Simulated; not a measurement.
Runs of the program on CuO. Symmetry: Cccm, No. 66, orthorhombic system. The conventional cell has a = 3.982 Å, b = 4.307 Å, c = 5.156 Å, α = 90.00°, β = 90.00°, γ = 90.00°. Cu (site symmetry 2/m) has 4 O at 1.95 Å as nearest neighbours. Around O (site symmetry 222) lie 4 Cu at 1.95 Å. Measurements of this composition are mostly on another form, of space group No. 15.

```tsv
task	level	U	cell	k mesh	cutoff (eV)	hubbard projectors	double counting	points for each segment of the path	gap on the mesh (eV)	pressure (GPa)	relaxed volume (Å³/atom)
relaxation of cell and atoms	LDA+U	Cu d U = 4.5 eV	relaxed	9 × 9 × 5	420	ortho-atomic (the default)	fll (the default)	-	none	0.0	10.40
band structure	LDA+U	Cu d U = 4.5 eV	as given	9 × 9 × 5	420	ortho-atomic (the default)	fll (the default)	14	none	-9.8	-
band structure	PBEsol+U	Cu d U = 4.5 eV	as given	9 × 9 × 5	420	ortho-atomic (the default)	fll (the default)	14	none	(b)	-
relaxation of cell and atoms	HSE06	-	relaxed	6 × 6 × 4	420	-	-	-	none	-	10.87
relaxation of cell and atoms	r2SCAN+U	Cu d U = 5.3 eV	relaxed	9 × 9 × 5	500	ortho-atomic (the default)	fll (the default)	-	none	0.0	10.90
band structure	HSE06	-	as given	6 × 6 × 4	420	-	-	4	none	-	-
relaxation of cell and atoms	PBEsol+U	Cu d U = 5 eV	relaxed	9 × 9 × 5	420	ortho-atomic (the default)	fll (the default)	-	none	0.0	10.84
relaxation of cell and atoms	BLYP	-	relaxed	9 × 9 × 5	420	-	-	-	none	0.0	(a)
```

Alike in all rows: potentials or basis built-in PAW; no spin polarisation; smearing fermi-dirac 0.05 eV.

Fill in the values left out.

(a) 11.65; (b) -3.7.

Caveats: the run has no spin polarisation; the PAW data sets come from PBE, with cores solved anew for the run's functional, which leaves a small shift of forces and pressure; the plane-wave basis is chosen anew once the cell has moved, so the energies of steps on either side of that aren't comparable (some runs); U without spin polarisation on a metal has little footing (some runs); the potentials were made for another functional, which shifts forces and pressure (some runs); semilocal functionals often make such compounds metallic where correlation or magnetic order opens a gap, which also shifts bond lengths (some runs).

A k mesh can miss the band edges.

A gap of «none» marks a metal or a gap under the smearing width.

Not every run made on this cell is shown here.

Cost: 8 timed runs behind this (inputs of 4 atoms) took 8.3 s to 3.9 min of wall time each (median 68 s), on 2 threads of various AMD EPYC, Arm Neoverse and Intel Xeon processors, plus one NVIDIA H100 GPU for 2 of the runs. Among them: PBEsol+U band structure, 8.3 s on 2 threads; LDA+U band structure, 8.9 s on 2 threads; r2SCAN+U cell relaxation, 59 s on 2 threads; HSE06 band structure, 77 s on one NVIDIA H100 GPU, with 2 threads; PBEsol+U cell relaxation, 1.9 min on 2 threads; HSE06 cell relaxation, 3.9 min on one NVIDIA H100 GPU, with 2 threads. This isn't a like-for-like benchmark. The hosts were shared, so the times are rough. The program was a development build.
